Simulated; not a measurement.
**How the vibrations of CuPd change with volume**

Theory: DFT PBEsol, scalar-relativistic, plane waves, PAW. Cutoff 420 eV, 14×14×14 k-points (Γ-centred), Fermi-Dirac smearing of 0.15 eV. No spin polarisation. Phonons by linear response, acoustic sum rule imposed.

The cell, relaxed at this level:
```cif
data_structure
_symmetry_space_group_name_H-M 'Pm-3m'
_symmetry_Int_Tables_number 221
_cell_length_a 2.9625
_cell_length_b 2.9625
_cell_length_c 2.9625
_cell_angle_alpha 90.000
_cell_angle_beta 90.000
_cell_angle_gamma 90.000
_cell_volume 26.00
loop_
_atom_site_label
_atom_site_type_symbol
_atom_site_symmetry_multiplicity
_atom_site_Wyckoff_symbol
_atom_site_fract_x
_atom_site_fract_y
_atom_site_fract_z
_atom_site_occupancy
Cu1 Cu 1 a 0.00000 0.00000 0.00000 1
Pd1 Pd 1 b 0.50000 0.50000 0.50000 1
```

In a metal, frequencies depend on the k mesh and the smearing, soft modes most.

Cells at 0.98 and 1.02 times the equilibrium volume were relaxed in shape and atoms as far as symmetry leaves them free; γ = −d ln ν / d ln V, modes matched by rank.

(1) Give the optical frequencies at Γ (cm⁻¹) at the three volumes and the mode Grüneisen parameters.

(2) What pressures hold the two strained cells, and what bulk modulus follows?

## Answers

(1)
```csv
0.98 V,V,1.02 V,γ,degeneracy
234,224,215,2.16,3
```

(2) 3.94 GPa at 0.98 V and -3.46 GPa at 1.02 V, so B = −dP/d ln V ≈ 185 GPa.

Wall time of the runs, where recorded: PBEsol single point (2 runs, 2 atoms), 3.3 to 3.4 s each; PBEsol cell relaxation (2 atoms), 12 s; PBEsol phonon run (3 runs), 46 to 47 s each. They ran on one thread of Arm Neoverse V1. Each time covers all that its run computed. The hosts were shared with other jobs. The program was a development build.
